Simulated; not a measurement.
# TiO$_{2}$: Li interstitial

All numbers below come from an electronic-structure code, DFT PBE+U, scalar-relativistic, plane waves, PAW. Settings: 420 eV cutoff, 2×2×2 k-mesh, shifted by half a step, Gaussian smearing of 0.01 eV, collinear spin in charge 0 alone, U_eff Ti 4.0 eV on d shells.

Host crystal, relaxed:

```yaml
crystal:
  lattice:
    - [-1.90900, 1.90900, 4.88756]
    - [1.90900, -1.90900, 4.88756]
    - [1.90900, 1.90900, -4.88756]
  atoms:
    - { symbol: Ti, position: [0.00000, 0.00000, 0.00000] }
    - { symbol: Ti, position: [0.75000, 0.25000, 0.50000] }
    - { symbol: O, position: [0.95530, 0.45530, 0.50000] }
    - { symbol: O, position: [0.20530, 0.20530, 0.00000] }
    - { symbol: O, position: [0.54470, 0.04470, 0.50000] }
    - { symbol: O, position: [0.79470, 0.79470, 0.00000] }
```

Supercell of 30 atoms, rows in host cell vectors: -1 1 -1; -1 -2 -2; 0 1 2. Atoms relax at the host's cell from a start displaced at random by 0.06 Å near the defect, so other minima may exist. The cell is small, so energies carry finite-size errors of tenths of an eV. The host's Kohn–Sham gap is 2.62 eV. Charged cells are corrected for image charges with the computed static dielectric tensor (mean 36.2) and aligned with the host's potential at far atoms (alignment terms reach 0.05 eV; the program doubts the alignment in some charges, where it is up to 0.05 eV). No band-filling term is added, and the Fermi level counts from the host's valence band top.

With moments and this functional the run may sit in a state above the lowest one.

Defect: Li interstitial at (0.250, 0.750, 0.500) of the host cell.

Task: Does the neutral defect carry a moment, and how do its surroundings relax?

Result: It changes the cell's moment by 1.00 μB. The nearest neighbours before are 4 O at 1.96 Å; after relaxation the atoms near the site are 1 O at 1.88 Å, 3 O at 1.89 Å; the largest move is 0.12 Å.

Task: Charges +1, 0 were computed. Which is stable where in the gap?

Result: Among the charges computed the stable one is +1 at the valence band top, changing to 0 at 2.60 eV. Without the alignment that the program doubts, the level (+1/0) would lie at 2.65 eV, outside the gap, so these runs don't decide whether the defect changes charge there. Other sites of the defect weren't tried. Levels between neighbouring charges: (+1/0) 2.60 eV.

Wall-clock times, where recorded: PBE+U single point (30 atoms), 7.2 s on 4 threads of Arm Neoverse V2; PBE+U relaxation (2 runs, 31 atoms), 64 s to 7.4 min each on 4 threads of Arm Neoverse V1. Launch command: `dft run input.yaml --threads 4 --pin off --max-ram 10240MiB --backend cpu --events-out ev --progress --plain --runs-dir out`. Each time covers all that its run computed. The machines were shared with other jobs. The program was a development build.
